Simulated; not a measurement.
input.yaml

```yaml
crystal:
  lattice:
    - [0.0, 2.5422164298, 2.5422164298]
    - [2.5422164298, 0.0, 2.5422164298]
    - [2.5422164298, 2.5422164298, 0.0]
  atoms:
    - { symbol: Th, position: [0.0, 0.0, 0.0] }
hamiltonian:
  xc: pbe
  pseudopotentials:
    kind: paw
    paw:
      Th: "pseudopotentials/Th.paw"
basis:
  ecutwfc: 420
  fft_grid_basis: typed
kpoints:
  mp_grid: { grid: [11, 11, 11], shift: [0, 0, 0] }
magnetization:
  spin_polarized: false
scf:
  occupations: { method: fermi_dirac, width: 0.1 }
  lower_state_search: "off"
output:
  stress: true
```

Output

```
Engine: dft, x86_64-unknown-linux-gnu
Pseudopotentials: kind: paw
Pseudopotential: Th, paw, valence charge 12, recommended cutoff 420 eV (normal) 
Functional definition: PBE
  parameter kappa = 0.804
  parameter beta = 0.06672455060314922
  exchange = pbe_x(kappa = kappa, mu = beta*pi^2/3)
  correlation = pbe_c(beta = beta)
Crystal: 1 atoms, lattice volume = 32.860 Å³
Basis set: ecut = 420 eV, 645 PW (Γ)
Bands: 10, of which v1, the nominal top of the filled ones, is band 6 counted from 1 (5 counted from 0)
Symmetry: 48 space group operations
Space group: Fm-3m (ITA 225), of the structure as read, at distance tolerance 3.2e-5 Å
k-points: 56 of 1331
Non-local potential: Th, projectors of the file, l = 0: 3, l = 1: 2, l = 2: 2, l = 3: 3
PAW form: soft (Blöchl's): semilocal exchange-correlation on the pseudo side does not see the compensation charge
PAW one-centre angular grid: Th, 590 points (default); XC on 64 Gauss nodes
Initial density: superposition of atomic densities (neutral atoms: chi_scale 0, normalization atom), corrected by the library's trained network
Initial wavefunctions: pseudopotential atomic-orbital guess
Functional: x = pbe(κ = 0.804, μ = 0.2195149727645171), c = pbe(β = 0.06672455060314922)
SCF iter   1: F=—  HF=-13233.684842 eV  |F-HF|=—  |Δ(HF+E_count)|=         —  Δρ=4.92e-3  dr2=3.24e-3  ethr=1.77e-3  ⟨swp⟩=4.2  Hψ=2813  notcnv=0
SCF iter   2: F=—  HF=-13233.685874 eV  |F-HF|=—  |Δ(HF+E_count)|=   1.03e-3  Δρ=2.84e-3  dr2=1.11e-3  ethr=2.70e-5  ⟨swp⟩=1.7  Hψ=1071  notcnv=0
SCF iter   3: F=—  HF=-13233.686305 eV  |F-HF|=—  |Δ(HF+E_count)|=   4.31e-4  Δρ=1.72e-4  dr2=4.84e-6  ethr=9.25e-6  ⟨swp⟩=2.7  Hψ=937  notcnv=0
SCF iter   4: F=—  HF=-13233.686312 eV  |F-HF|=—  |Δ(HF+E_count)|=   6.90e-6  Δρ=2.38e-5  dr2=1.57e-7  ethr=4.04e-8  ⟨swp⟩=2.5  Hψ=866  notcnv=0
iter 5 did not close the SCF: its close was put off for the readings that it lacked (scf_convergence_deferred on its scf_iter line)
SCF iter   5: F=-13233.686312 eV  HF=-13233.686312 eV  |F-HF|=2.95e-8  |Δ(HF+E_count)|=   3.37e-9  Δρ=9.48e-6  dr2=3.98e-8  ethr=1.31e-9  ⟨swp⟩=2.0  Hψ=932  notcnv=0
SCF iter   6: F=-13233.686312 eV  HF=-13233.686312 eV  |F-HF|=1.04e-9  |Δ(HF+E_count)|=   1.33e-8  Δρ=2.04e-6  dr2=1.71e-9  ethr=3.32e-10  ⟨swp⟩=1.8  Hψ=1856  notcnv=0
SCF 1 converged in 6 iterations: F = -13233.686312 eV  dr2 = 1.71e-9
SCF converged after 6 iterations
Free energy (F): -13233.686312 eV
Harris-Foulkes:  -13233.686312 eV  (|F-HF|=1.04e-9)
Internal energy: -13233.636715 eV  (E = F + TS)
E sigma→0 (E₀):  -13233.661514 eV
Entropy (-TS):   -0.049597 eV (-49.597 meV/atom)
Fermi energy:    15.357394 eV
--- Per-component energies (eV) ---
  E_band       = -4.252509
  E_kinetic    = 224.900887
  E_local      = -326.509203  (includes V_loc(G=0)·N_el)
  E_nonlocal   = 159.105493
  E_hartree    = 80.898330
  E_xc         = -388.059061
  E_vxc        = -176.736305  (∫ρ·V_xc dr)
  E_paw        = -12049.066929  (= ΣΔE_a)
  E_vpaw       = -46.810749  (= ΣTr[D̂ρ^β])
  E_aug_tail   = -0.000001  (compensation charges beyond the density's cutoff)
  E_ewald      = -934.906232
  E_smearing   = -0.049597  (= −TS)
  E_closure    = 0.000000  (closes the sum)
  Σ components = -13233.686312   (vs F -13233.686312, Δ=0.00e0)
--- Stress (GPa, compression-positive) ---
       -1.178874       0.000000      -0.000000
        0.000000      -1.178874      -0.000000
        0.000000       0.000000      -1.178874
  P = ⅓ Tr σ = -1.1789 GPa (-11.789 kbar)
```

Command:

```sh
dft run input.yaml --threads 1 --pin off --max-ram 3584MiB --backend cpu --events-out ev --progress --plain --runs-dir out
```

On 1 thread of Intel(R) Xeon(R) Platinum 8259CL CPU @ 2.50GHz (Skylake/Cascade Lake) (shared host) this took about 1.4 s of wall time and 1.4 s of CPU time.
